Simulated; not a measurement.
The system is BW.

```
W B
1.0
     1.58091   -4.24112    0.00000
     1.58091    4.24112    0.00000
     0.00000    0.00000    3.09513
W B
2 2
Cartesian
  1.5809 3.0145 0.7738
  1.5809 -3.0145 2.3213
  1.5809 0.5176 0.7738
  1.5809 -0.5176 2.3213
```

The cell comes from a database or a generator and needn't be the stable form of this composition.

Base run:

* Program: an electronic-structure code
* Functional: r2SCAN
* Potentials or basis: built-in PAW
* Cutoff: 500 eV (not typed: the program's choice for these potentials)
* k mesh: 9 × 9 × 9
* Occupations: fermi-dirac, width 0.05 eV
* Spin: no spin polarisation
* Hubbard terms: W d U = 2 eV

Its results: band gap on the k mesh none (metal or under the smearing width); pressure -0.7 GPa; largest force 0.038 eV/Å.

**Question.** The run is repeated on the same cell with these changes: hubbard terms from W d U = 2 eV to W d U = 6 eV. What comes out?

**Answer.** Band gap on the k mesh none (metal or under the smearing width); pressure 1.6 GPa; largest force 0.158 eV/Å.

Caveats: U without spin polarisation on a metal has little footing; the PAW data sets come from PBE, with cores solved anew for the run's functional, which leaves a small shift of forces and pressure; the U is typed as a test and isn't derived for this compound; the density of states is complete only up to the lowest level of the last band computed.

Cost: of two timed runs behind this (inputs of 4 atoms), the shorter needed 29 s of wall time and the longer 30 s, on 2 threads of Arm Neoverse V1. Launch command: `dft run input.yaml --threads 2 --pin off --max-ram 5632MiB --backend cpu --events-out ev --progress --plain --runs-dir out`. The hosts were shared, so the times are rough. The program was a development build.
